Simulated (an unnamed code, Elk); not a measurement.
## SnAs (Fm-3m): two all-electron programs compared

```xyz
2
Lattice="0.0000 2.8405 2.8405 2.8405 0.0000 2.8405 2.8405 2.8405 0.0000" Properties=species:S:1:pos:R:3 pbc="T T T"
Sn    0.0000    0.0000    0.0000
As    2.8405    2.8405    2.8405
```

Cell and positions are as listed in the database, not relaxed. Both programs use PBEsol, scalar-relativistic bands, a 8×8×8 mesh for the density and a 16×16×16 mesh for the levels. Elk 11.2.3 with local patches: APW+lo, RKmax 7.5, extra and conduction local orbitals on the fine mesh. The unnamed code: LAPW with a basis error target of 1 meV/atom.

Problem. How do the interband spectra along x compare, as means of ε₂ over windows of 3 eV (independent particles; Gaussian lines of σ = 0.15 eV in the unnamed code, Lorentzian lines of half width 0.11 eV in Elk)?

Solution. 

| window (eV) | Elk | unnamed code | unnamed code/Elk |
| --- | --- | --- | --- |
| 3 to 6 | 4.80 | 4.41 | 0.92 |
| 6 to 9 | 3.10 | 3.12 | 1.01 |
| 9 to 12 | 0.92 | 0.89 | 0.96 |
| 12 to 15 | 0.36 | 0.34 | 0.94 |
| 15 to 18 | 0.17 | 0.16 | 0.93 |
| 18 to 21 | 0.10 | 0.09 | – |
| 21 to 24 | 0.17 | 0.17 | 0.99 |
| 24 to 27 | 0.21 | 0.21 | 0.99 |

Lorentzian tails move some weight between windows, most of all next to a gap or a strong peak.

Problem. And the Drude plasma energy along x?

Solution. Elk's sum at the mesh points (smearing 0.11 eV) gives 9.39 eV, the unnamed code's at the mesh points (smearing 0.027 eV) 11.86 eV, and a sum over the unnamed code's slopes with each state quadratic over its cell 8.99 eV. Sums at mesh points hang on mesh and smearing, so their spread is mostly sampling and not basis.

Keep in mind: the listed cell is idealised, measured hot or off later refinements; these sums move with the mesh, by several per cent and more for small sheets.

Wall times with 2 atoms in the input: PBEsol band structure in the unnamed code, 67 s, on one thread of Intel Xeon 6975P-C (Granite Rapids). Time covers all that its run computed. The hosts were shared, and the unnamed code was a development build.
